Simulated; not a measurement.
**ZrC: molecular dynamics by PAW and LAPW**

Aim: follow ZrC in time (30 steps of 3 fs at constant energy, with velocities drawn for 300 K) with PAW and LAPW. Both runs start alike, so that frozen cores can be judged against all electrons.

The COD entry's cell or inner coordinates are ideal or old and differ from later refinements, so a difference from it is no clean test against experiment.

All numbers below are computed with an electronic-structure code (DFT PBEsol, scalar-relativistic).

**1. Starting point**

The cell holds 4 atoms (C2Zr2): a = 6.689 Å, b = 3.345 Å, c = 3.345 Å, α = 60.00°, β = 60.00°, γ = 60.00°.

As a file:

```
CELL_PARAMETERS angstrom
0.00000 4.73000 4.73000
2.36500 0.00000 2.36500
2.36500 2.36500 0.00000
ATOMIC_POSITIONS crystal
Zr 0.25000 0.50000 0.50000
Zr 0.75000 0.50000 0.50000
C 0.00000 0.00000 0.00000
C 0.50000 0.00000 0.00000
```

The geometry is a database entry used as it stands. It may stem from high pressure or temperature, or be incomplete, so it serves as a test cell.

**2. PAW with frozen cores**

Input file input.yaml:

```yaml
crystal:
  lattice:
    - [0.0, 4.73, 4.73]
    - [2.365, 0.0, 2.365]
    - [2.365, 2.365, 0.0]
  atoms:
    - { symbol: Zr, position: [0.25, 0.5, 0.5] }
    - { symbol: Zr, position: [0.75, 0.5, 0.5] }
    - { symbol: C, position: [0.0, 0.0, 0.0] }
    - { symbol: C, position: [0.5, 0.0, 0.0] }
kpoints:
  mp_grid: { grid: [4, 7, 7] }
scf:
  occupations: { method: fermi_dirac, width: 0.08 }
hamiltonian:
  xc: pbesol
  pseudopotentials: { kind: paw }
output:
  forces: true
  stress: true
md:
  timestep: 3.0
  n_steps: 30
  ensemble: nve
  temperature: 300
  initial_velocities: maxwell_boltzmann
  seed: 803543
```

Command:

```bash
> dft run input.yaml --threads 2 --pin off --max-ram 4096MiB --backend cpu --events-out ev --progress --plain --runs-dir out
```

**5. LAPW, all electrons**

Changes to input.yaml since step 2:

```diff
@@ -16,3 +16,3 @@
   xc: pbesol
-  pseudopotentials: { kind: paw }
+  pseudopotentials: { kind: all_electron, lapw: { basis_error: 0.001 } }
 output:
```

(Steps that only read results are left out.)

Before running it: what results should come out? Wanted: PAW: temperature, first and last step; PAW: temperature, second half; PAW: potential energy, second half; PAW: largest change of the total energy; PAW: mean square displacement, second half; LAPW: temperature, first and last step; LAPW: temperature, second half; LAPW: potential energy, second half; LAPW: largest change of the total energy.

**Answer**, as computed:

| quantity | value |
| --- | --- |
| PAW: length | 30 steps of 3 fs |
| PAW: temperature, first and last step | 300 and 258 K |
| PAW: temperature, second half | mean 133 K, from 69 to 258 K |
| PAW: potential energy, second half | +16 meV/atom from this run's first step |
| PAW: largest change of the total energy | 0.19 meV/atom |
| PAW: mean square displacement, second half | Zr 0.004, C 0.003 Å² |
| LAPW: length | 30 steps of 3 fs |
| LAPW: temperature, first and last step | 300 and 258 K |
| LAPW: temperature, second half | mean 133 K, from 69 to 258 K |
| LAPW: potential energy, second half | +16 meV/atom from this run's first step |
| LAPW: largest change of the total energy | 0.19 meV/atom |
| LAPW: mean square displacement, second half | Zr 0.004, C 0.003 Å² |

The temperature starts at 300 K and averages 133 K in the second half, where it ranges from 69 to 258 K. About half is expected from a start at a minimum: kinetic energy passes into potential energy until both shares match. The total energy strays from its start by at most 0.19 meV/atom, 1.3 % of the mean kinetic energy, so a step of 3 fs is short enough over this time. No atom gets farther than 0.08 Å from its start, with the drift of the whole removed, against a typical distance of 2.4 Å between sites at the start. From the same start the temperatures of the two runs stay within 0.3 K of each other. Averages from a run of 90 fs with 4 atoms are rough. LAPW took about 9 times as long as PAW (5.3 min against 36 s, on a shared host and with the outputs that each input asks for).

Hardware used for the timed runs behind this: 2 threads of AMD EPYC 9R45 (Zen 5). The machines were shared with other jobs. The program was a development build.
